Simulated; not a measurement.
## Gradients around a point defect in BN with Mg replacing B

Defect: Mg replacing B, cell charge -1, 54 atoms; a supercell of BN (zinc blende type, F-43m) built from a COD entry, with the ions relaxed around the defect (PBE).

Space group F-43m (No. 216); a = 10.8450 Å.

```csv
site,Wyckoff,site symmetry,x,y,z
Mg,4a,-43m,0.0000,0.0000,0.0000
B2,48h,..m,0.1678,0.9970,0.1678
B5,16e,.3m,0.3331,0.8331,0.1669
B9,16e,.3m,0.6664,0.6664,0.3336
B15,24f,2.mm,0.5000,0.6670,0.5000
N28,16e,.3m,0.0957,0.9043,0.0957
N29,24g,2.mm,0.2500,0.9172,0.2500
N33,48h,..m,0.5830,0.7500,0.4170
N41,16e,.3m,0.4167,0.5833,0.4167
N54,4c,-43m,0.7500,0.2500,0.7500
```

One atom of each set is listed; the run and its k-mesh use a cell of 54 atoms with edges of 7.67, 7.67, 7.67 Å.

Level of theory: DFT, PBE, plane waves and PAW, scalar-relativistic, 420 eV cutoff, Γ-centred 3×3×3 k-points, Fermi–Dirac smearing 0.01 eV, cell charge -1.

C_Q = eQV_zz/h, which is 24.18 MHz for Q = 1 b and V_zz = 10²¹ V/m²; η = (V_xx − V_yy)/V_zz.

Moments used: Q(25Mg) = 199.4 mb; Q(14N) = 20.44 mb; Q(11B) = 40.59 mb.

Task: List the sites by distance from the defect with their parameters.

Result: The run is not spin-polarised.

| site | atoms alike | distance (Å) | V_zz (10²¹ V/m²) | η | C_Q (MHz) |
| --- | --- | --- | --- | --- | --- |
| Mg | 1 | 0.00 | 0.00 | – | 0 |
| N28 | 4 | 1.80 | -7.45 | 0.00 | -3.68 |
| B2 | 12 | 2.57 | 0.53 | 0.74 | 0.516 |
| N33 | 12 | 3.00 | -0.17 | 0.52 | -0.083 |
| B15 | 6 | 3.61 | -0.099 | 0.78 | -0.098 |
| N29 | 6 | 3.94 | -1.71 | 0.20 | -0.845 |
| B5 | 4 | 4.43 | 0.072 | 0.00 | 0.071 |
| B9 | 4 | 4.43 | 0.042 | 0.00 | 0.041 |
| N54 | 1 | 4.70 | 0.00 | – | 0 |
| N41 | 4 | 4.70 | 0.046 | 0.00 | 0.022 |

In the pure host every site is cubic and has no gradient, so all of these come from the defect and its images; values under about 0.05 can also be noise of the relaxation.

The impurity has 4 N at 1.80 Å.

The defect repeats with the cell of 54 atoms, so it feels its images. N29, B5, B9, N54 and N41 lie about as near to a second image as to the first, so V_zz and η there (zeros too) aren't those beside a lone defect. The relaxation keeps the site symmetry -43m of the start, so the impurity can't leave its site; a start off the site could end lower. A uniform background compensates the cell's charge. The cell keeps the host's lattice, and with the defect in it the PBE pressure is 13 GPa (in a charged cell this depends on the convention for the mean potential).

The run behind this (54 atoms in its input) needed 2.1 min (wall time) on one thread of Arm Neoverse V1. Launch command: `dft run input.yaml --threads 1 --pin off --max-ram 3072MiB --backend cpu --events-out ev --progress --plain --runs-dir out`. The machine was shared, and the program was a development build.
